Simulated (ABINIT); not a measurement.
## RbCdF3: single point with PBE

Crystal: RbCdF3.

```
Cd Rb F
1.0
     4.42498    0.00000    0.00000
     0.00000    4.42498    0.00000
     0.00000    0.00000    4.42498
Cd Rb F
1 1 3
Direct
  0.50000 0.50000 0.50000
  0.00000 0.00000 0.00000
  0.50000 0.50000 0.00000
  0.50000 0.00000 0.50000
  0.00000 0.50000 0.50000
```

The cell comes from a database or a generator and needn't be the stable form of this composition.

```json
{
 "Program": "ABINIT 10.8.3 (patched build)",
 "Task": "single point",
 "Functional": "PBE",
 "Potentials or basis": "JTH PAW PBE v2.0",
 "Cutoff": "626 eV",
 "k mesh": "6 × 6 × 6",
 "Occupations": "fermi-dirac, width 0.05 eV",
 "Spin": "no spin polarisation"
}
```

The pressure is 2.7 GPa and the band gap on the k mesh is 3.17 eV, indirect (least direct gap 4.73 eV). The valence electrons inside the program's atomic spheres are Cd 10.40; Rb 6.89; F 5.65.

Levels at points of the mesh, in eV from the valence-band top:
```csv
k point,band 18,band 19,band 20,band 21,band 22,band 23,band 24,band 25
"(0.00, 0.00, 0.00)",-1.69,-1.56,-1.56,-1.56,3.17,8.26,8.26,9.03
"(0.50, 0.00, 0.00)",-1.70,-1.67,-1.47,-1.47,5.69,7.23,9.07,10.26
"(0.50, 0.50, 0.00)",-1.57,-1.57,-1.29,0.00,6.83,9.17,9.17,9.21
"(0.50, 0.50, 0.50)",-1.28,-1.28,0.00,0.00,7.69,7.69,7.69,8.67
```

It took 97 s on 1 thread of Arm Neoverse V1, with other jobs on the host, peak memory 0.17 GiB.

A k mesh can miss the band edges.
